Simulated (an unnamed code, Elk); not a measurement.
# Response properties of RbCl (Fm-3m)

Conventional cell: a = 6.548 Å, b = 6.548 Å, c = 6.548 Å, α = 90.00°, β = 90.00°, γ = 90.00°. Around Rb (atom 1) lie 6 Cl at 3.27 Å. Cl (atom 2) is surrounded by 6 Rb at 3.27 Å.

The unnamed code runs use the cell relaxed by PAW under their functional, Elk runs the cell as listed.

**Question.** What are its gap and electron mass? (PBEsol, all-electron LAPW in the unnamed code, scalar-relativistic; a = 6.548 Å; k mesh 6×6×6, fixed occupations, basis error target 1 meV/atom)

**Answer.** Kohn-Sham band edges (the gap between refined extrema, the direct gap on the fine mesh): gap = 4.89 eV, least direct gap = 4.89 eV, electron conductivity mass = 0.416 mₑ, ε∞ without local fields (PAW) = 2.65.

**Question.** How far does TB-mBJ open the gap? (TB-mBJ, all-electron APW+lo in Elk 11.2.3 with local patches, scalar-relativistic; a = 6.548 Å; k mesh 12×12×12, Fermi-Dirac smearing of 0.027 eV, RKmax 7.5; semilocal: PBEsol on 12×12×12)

**Answer.** Kohn-Sham gaps on a k mesh: semilocal gap = 4.92 eV, TB-mBJ gap = 8.04 eV, c = 1.40.

**Question.** How stiff is it? (PBEsol, all-electron LAPW in the unnamed code, scalar-relativistic; a = 6.548 Å; k mesh 6×6×6, strains of ±0.005, fixed occupations, basis error target 0.5 meV/atom)

**Answer.** Elastic moduli (Hill averages, relaxed ions; θ_D from sound speeds over directions): B = 16.3 GPa, G = 8.4 GPa, C11 = 38.3 GPa, C44 = 5.1 GPa, ν = 0.281, θ_D = 167 K.

**Question.** How does it vibrate? (PBEsol, all-electron LAPW in the unnamed code, scalar-relativistic; a = 6.548 Å; k mesh 6×6×6, fixed occupations, basis error target 1 meV/atom; q mesh 2×2×2)

**Answer.** Harmonic phonons by finite displacements (no LO-TO term; negative means unstable): highest mode = 140 cm⁻¹, lowest at L = 64.2 cm⁻¹, lowest at X = 41.1 cm⁻¹, highest at Γ = 112 cm⁻¹.

**Question.** How does it screen a field? (PBEsol, PAW on the unnamed code's default frozen-core files (fitted under PBE), scalar-relativistic; a = 6.548 Å; k mesh 6×6×6, fixed occupations, cutoff 420 eV)

**Answer.** Dielectric response and Born charges by linear response (direction means): ε∞ = 2.39, largest |Z*| = 1.17 e, ε₀ = 5.4.

**Question.** How much do local fields and the kernel change ε∞?

**Answer.** From 2.65 (independent particles) to 2.39 (linear response), -10 %. The two sums use different k meshes, so a part of a few per cent can be the mesh's.

Keep in mind: no spin-orbit coupling on heavy atoms (band edges, TB-mBJ); semilocal gaps are low, and light masses and ε∞ follow the gap (band edges); the listed cell is idealised, measured hot or off later refinements (TB-mBJ); TB-mBJ has no energy functional, levels alone carry meaning (TB-mBJ); frozen-core PAW files fitted under PBE, their cores solved anew for the functional of the run (field response); zone-boundary modes aren't tested (field response); semilocal gaps are low, so ε∞ comes out large.

Cost (wall time, on one thread of Arm Neoverse V1 or Arm Neoverse V2): PBEsol band structure in the unnamed code (2 runs, 2 atoms), 31 to 51 s each; PBEsol elastic-constant run in the unnamed code (2 atoms), 62 s; PBEsol phonon run in the unnamed code (2 runs), 9.7 s to 2.2 min each. Each time covers all that its run computed. The hosts were shared, and the unnamed code was a development build.
